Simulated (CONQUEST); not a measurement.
# BaO2 under changes of volume

One of the cells (16.328 Å³/atom); the others are scaled copies at fixed shape and fractional positions:

```
Ba O
1.0
     3.80160    0.00000    0.00000
     0.00000    3.80160    0.00000
     0.00000    0.00000    6.77860
Ba O
2 4
Direct
  0.00000 0.00000 0.00000
  0.50000 0.50000 0.50000
  0.00000 0.00000 0.60930
  0.50000 0.50000 0.10930
  0.00000 0.00000 0.39070
  0.50000 0.50000 0.89070
```

```yaml
Program: CONQUEST 1.3
Functional: PBEsol
Potentials_or_basis: PseudoDojo NC PBEsol, DZP, grid of 40 × 40 × 72 points
k_mesh: 7 × 7 × 4
Occupations: fermi-dirac, width 0.05 eV
Spin: no spin polarisation
```

| volume (Å³/atom) | energy over the lowest point (meV/atom) | pressure (GPa) | gap on the mesh (eV) | largest force (eV/Å) |
| --- | --- | --- | --- | --- |
| 15.348 | ? | ? | ? | ? |
| 15.674 | 11.50 | 5.0 | 1.82 | 0.369 |
| 16.001 | 3.57 | 2.7 | 1.86 | 0.174 |
| 16.328 | 0.00 | 0.8 | 1.90 | 0.010 |
| 16.654 | 0.46 | -1.2 | 1.94 | 0.184 |
| 16.981 | 4.43 | -2.7 | 1.97 | 0.348 |
| 17.307 | 11.61 | -4.3 | 2.00 | 0.499 |

Question: What does the run at 15.348 Å³/atom give?

Answer: Energy over the lowest point 24.01 meV/atom; pressure 7.5 GPa; gap on the mesh 1.77 eV; largest force 0.588 eV/Å.

Worked out: A Birch-Murnaghan fit of order 3 (a polynomial in V^(-2/3)) to the other rows has its minimum at 16.45 Å³/atom with B0 = V·E''(V) = 94 GPa and B' = 4.3 at fixed shape and positions, which overstates the stiffness. It gives 24.31 meV/atom at 15.348 Å³/atom, against the run's 24.01, and -dE/dV = 7.6 GPa, against 7.5. A straight line through the other rows of the gap, of slope 1.83 eV per unit of ln V, extrapolates to 1.78 eV, against the run's 1.77.

Energies are extrapolated to zero smearing.

Caveats: spin-orbit coupling is left out, which moves the levels of the heavy elements; an odd mesh through Γ misses points on the zone boundary, where band edges often lie; the basis of atomic orbitals isn't converged, which shifts pressures, moduli and gaps.

Run times: 7 timed runs behind this (PBEsol equation of state) took 1.8 to 2.2 min of wall time each (median 2 min), on one thread of Intel Xeon 6975P-C (Granite Rapids). Launch command: `OMP_NUM_THREADS=1 Conquest`. The hosts were shared with other jobs.
